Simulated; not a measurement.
## Relaxing Ti₂GaC

These are results of an electronic-structure code, DFT PBE, scalar-relativistic, plane waves, PAW, not measurements.

The start is a database structure of Ti₂GaC, space group P6_3/mmc (No. 194).

Input of the last, converged step (default PAW datasets):

```yaml
crystal:
  lattice:
    - [3.0704554393, 0.0, 0.0]
    - [-1.5352277196, 2.6590924116, 0.0]
    - [0.0, 0.0, 13.33673191]
  atoms:
    - { symbol: Ti, position: [0.33333333, 0.66666667, 0.08595913] }
    - { symbol: Ti, position: [0.66666667, 0.33333333, 0.58595913] }
    - { symbol: Ti, position: [0.66666667, 0.33333333, 0.91404087] }
    - { symbol: Ti, position: [0.33333333, 0.66666667, 0.41404087] }
    - { symbol: Ga, position: [0.33333333, 0.66666667, 0.75] }
    - { symbol: Ga, position: [0.66666667, 0.33333333, 0.25] }
    - { symbol: C, position: [0.0, 0.0, 0.5] }
    - { symbol: C, position: [0.0, 0.0, 0.0] }
basis:
  ecutwfc: 420
kpoints:
  mp_grid: { grid: [12, 12, 4] }
hamiltonian:
  xc: pbe
scf:
  occupations: { method: gaussian, width: 0.1 }
output:
  forces: true
  stress: true
  eigenvalues: true
relax:
  adjacent_minimum: "off"
  f_tol: 0.01
  max_steps: 80
  cell: { stress_tol: 0.05 }
```

Launched as:

```bash
dft run input.yaml --threads 1 --pin off --max-ram 2560MiB --backend cpu --events-out ev --progress --plain --runs-dir out
```

It took 2.8 min on 1 thread of Arm Neoverse V1, on a shared host, peak memory 0.55 GiB.

End of the output:

```
SCF converged after 7 iterations
Free energy (F): -18072.775574 eV
Harris-Foulkes:  -18072.775574 eV  (|F-HF|=3.64e-12)
Internal energy: -18072.762325 eV  (E = F + TS)
E sigma→0 (E₀):  -18072.768950 eV
Entropy (-TS):   -0.013249 eV (-1.656 meV/atom)
Fermi energy:    12.722711 eV
--- Per-component energies (eV) ---
  E_band       = -593.049151
  E_kinetic    = 1502.993371
  E_local      = -6780.745457  (includes V_loc(G=0)·N_el)
  E_nonlocal   = 924.052462
  E_hartree    = 2998.601533
  E_xc         = -630.309873
  E_vxc        = -731.025372  (∫ρ·V_xc dr)
  E_paw        = -8358.096618  (= ΣΔE_a)
  E_vpaw       = -1505.527528  (= ΣTr[D̂ρ^β])
  E_aug_tail   = 0.000308  (compensation charges beyond the density's cutoff)
  E_ewald      = -7729.258051
  E_smearing   = -0.013249  (= −TS)
  E_closure    = 0.000000  (closes the sum)
  Σ components = -18072.775574   (vs F -18072.775574, Δ=0.00e0)
--- Forces (eV/Å), atoms counted from 1 ---
  atom   1  Ti     0.00000000     0.00000000     0.00070521
  atom   2  Ti     0.00000000     0.00000000     0.00070521
  atom   3  Ti     0.00000000     0.00000000    -0.00070521
  atom   4  Ti     0.00000000     0.00000000    -0.00070521
  atom   5  Ga     0.00000000     0.00000000     0.00000000
  atom   6  Ga     0.00000000     0.00000000     0.00000000
  atom   7  C      0.00000000     0.00000000     0.00000000
  atom   8  C      0.00000000     0.00000000     0.00000000
  max |Σ_I F_I| component: 3.70e-17 eV/Å
--- Stress (GPa, compression-positive) ---
        0.005370       0.000000       0.000000
        0.000000       0.005370       0.000000
        0.000000       0.000000       0.005733
  P = ⅓ Tr σ = 0.0055 GPa (0.055 kbar)
--- Relaxed structure (5 steps of the walk, 5 accepted, 2 SCFs on fresh bases) ---
  F+E_penalty+E_count = -18072.77557446 eV   max|allowed force component| = 7.052e-4 eV/Å   (the final SCF, on the basis selected at the relaxed cell)
  cell:  # Å, volume = 110.3843 Å³
    - [3.078242, 0.000000, 0.0]
    - [-1.539121, 2.665836, 0.0]
    - [0.0, 0.0, 13.451515]
  atoms:
    - { symbol: Ti, position: [0.333333, 0.666667, 0.084778] }
    - { symbol: Ti, position: [0.666667, 0.333333, 0.584778] }
    - { symbol: Ti, position: [0.666667, 0.333333, 0.915222] }
    - { symbol: Ti, position: [0.333333, 0.666667, 0.415222] }
    - { symbol: Ga, position: [0.333333, 0.666667, 0.75] }
    - { symbol: Ga, position: [0.666667, 0.333333, 0.250000] }
    - { symbol: C, position: [0.000000, 0.000000, 0.500000] }
    - { symbol: C, position: [0.000000, 0.000000, 0.000000] }
```

Total energies depend on the potentials used, so only differences within one code and one set of settings carry meaning.

The result has space group P6_3/mmc (No. 194). Around Ti lie 3 C at 2.11 Å; Ga is coordinated by 6 Ti at 2.85 Å and 6 Ga at 3.08 Å; around C lie 6 Ti at 2.11 Å.

Against the elements it lies at -0.77 eV/atom. The zero of energy is the elements' standard structures at the same level; no fitted shifts are applied.

For metals, differences of a few meV/atom aren't resolved.

A structure relaxed within its symmetry needn't be a true minimum.